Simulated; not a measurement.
# AlGaP2: the cost of one run

Method: DFT PBE, scalar-relativistic, plane waves, PAW.

3 further runs of the same task are left out: 1 that didn't finish, 2 set aside as unsound or not needed.

## (1) The system as given

Symmetry: R3m, No. 160, trigonal system. Conventional cell: a = 4.057 Å, b = 4.057 Å, c = 19.872 Å, α = 90.00°, β = 90.00°, γ = 120.00°. Around Al (site symmetry 3m) lie 4 As at 2.48 Å. Around Ga (site symmetry 3m) lie 4 As at 2.49 Å. Around As (site symmetry 3m) lie 1 Al at 2.48 Å and 3 Ga at 2.49 Å. As (site symmetry 3m) has 3 Al at 2.48 Å and 1 Ga at 2.49 Å as nearest neighbours.

Coordinates:

```
Al Ga As
1.0
     2.02859    1.17121    6.62391
    -2.02859    1.17121    6.62391
     0.00000   -2.34241    6.62391
Al Ga As
1 1 2
Direct
  0.99973 0.99973 0.99973
  0.50017 0.50017 0.50017
  0.12464 0.12464 0.12464
  0.62546 0.62546 0.62546
```

It goes back to an entry of the Materials Project, which need not be the stable form.

It is the result of an earlier relaxation at this level (volume 23.61 Å³/atom; gap on the mesh: 0.68 eV).

## (2) Swap As → P

AlGaP2 starts from the relaxed positions of AlGaAs2, with all lengths scaled by 0.967, a guess from tabulated radii.

## (3) Quick check of gap, pressure and forces (AlGaP2)

input.yaml

```yaml
crystal:
  lattice:
    - [1.9612714874, 1.1323406212, 6.4040918364]
    - [-1.9612714874, 1.1323406212, 6.4040918364]
    - [0.0, -2.2646812424, 6.4040918364]
  atoms:
    - { symbol: Al, position: [0.9997345872, 0.9997345872, 0.9997345872] }
    - { symbol: Ga, position: [0.5001661656, 0.5001661656, 0.5001661656] }
    - { symbol: P, position: [0.124638629, 0.124638629, 0.124638629] }
    - { symbol: P, position: [0.6254616181, 0.6254616181, 0.6254616181] }
basis:
  ecutwfc: 420
kpoints:
  mp_grid: { grid: [6, 6, 6] }
hamiltonian:
  xc: pbe
scf:
  occupations: { method: gaussian, width: 0.1 }
output:
  forces: true
  stress: true
  eigenvalues: true
```

Command:

```sh
$ dft run input.yaml --threads 1 --pin off --max-ram 2560MiB --backend cpu --events-out ev --progress --plain --runs-dir out
```

**Question.** How long does this run take on 1 thread of Arm Neoverse V1, shared host, and how much memory does it need?

About 5.1 s, with a peak of 0.32 GiB.
